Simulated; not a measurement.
## The polar optical mode of RbCl at 13 GPa, worked through

These are results of DFT PBE, scalar-relativistic, plane waves, PAW, not measurements. Settings: 420 eV plane-wave cutoff, Γ-centred 6×6×6 mesh, fixed occupations. No spin polarisation. Phonons by linear response, acoustic sum rule imposed.

The cell, relaxed at 13 GPa:
```cif
data_structure
_symmetry_space_group_name_H-M 'P 1'
_symmetry_Int_Tables_number 1
_cell_length_a 3.5728
_cell_length_b 3.5728
_cell_length_c 3.5728
_cell_angle_alpha 90.000
_cell_angle_beta 90.000
_cell_angle_gamma 90.000
_cell_volume 45.61
loop_
_atom_site_label
_atom_site_type_symbol
_atom_site_fract_x
_atom_site_fract_y
_atom_site_fract_z
_atom_site_occupancy
Rb1 Rb 0.00000 0.00000 0.00000 1
Cl1 Cl 0.50000 0.50000 0.50000 1
```

Other phases may be more stable at this pressure.

Linear response gives ν_TO = 193.3 cm⁻¹, Born charges ±1.245 e (positive on Rb) and ε∞ = 3.129. The primitive cell holds 45.607 Å³, and the masses are 85.468 and 35.450 amu.

Q: Find ν_LO and the static dielectric constant.

A: The long-wave field adds a restoring force: ω_LO² − ω_TO² = Z*²e²/(ε_vac ε∞ μV). In these units ν_LO² − ν_TO² = 4.92064×10⁷ Z*²/(μ V ε∞) cm⁻², with μ = m₁m₂/(m₁ + m₂) = 25.057 amu: 21324 cm⁻². So ν_LO = √(193.3² + 21324) = 242.3 cm⁻¹, and the run gives 242.3. Lyddane–Sachs–Teller then gives ε0 = ε∞ (ν_LO/ν_TO)² = 4.91, against 4.91 in the run (it forms both from the same three quantities, so the match checks the arithmetic only). Between ν_TO and ν_LO the dielectric function is negative and an undamped crystal reflects fully: a reststrahlen band from 41.3 to 51.7 μm.

Q: What do the Clausius–Mossotti polarisability and the Szigeti charge come to?

A: With the Lorentz local field, α = (3V/4π)(ε∞ − 1)/(ε∞ + 2) = 4.52 Å³ for the pair, and e_S = 3Z*/(ε∞ + 2) = 0.73 e. The Born charge includes the electrons' response to the dipole's own local field, and e_S takes that enhancement out. The Lorentz field assumes point-like polarisable ions, a fair picture at this small ε∞.

Q: How strongly does a slow electron couple to the LO mode?

A: For one isotropic parabolic band, Fröhlich's constant is α_F = (1/ε∞ − 1/ε0) √(m* Ry/ħω_LO), with Ry = 13.606 eV, ħω_LO = 30.0 meV and m* in free-electron masses: α_F = 0.1161 × 21.28 × √m* = 2.47 √m*. The band mass isn't part of this run; for m* = 0.1, 0.3 and 1 it gives 0.78, 1.35, 2.47. In weak coupling the polaron lies α_F ħω_LO below the band edge (41 meV at m* = 0.3) with a mass m*(1 + α_F/6); past α_F of about 5 or 6 that expansion fails. A semilocal functional's ε∞ tends to be too large, which taken alone lowers α_F.

This CsCl-type form isn't the usual stable structure of the compound at low pressure.

The PBE phonon run behind this took 12 s of wall time on one thread (processor not recorded). The program was a development build.
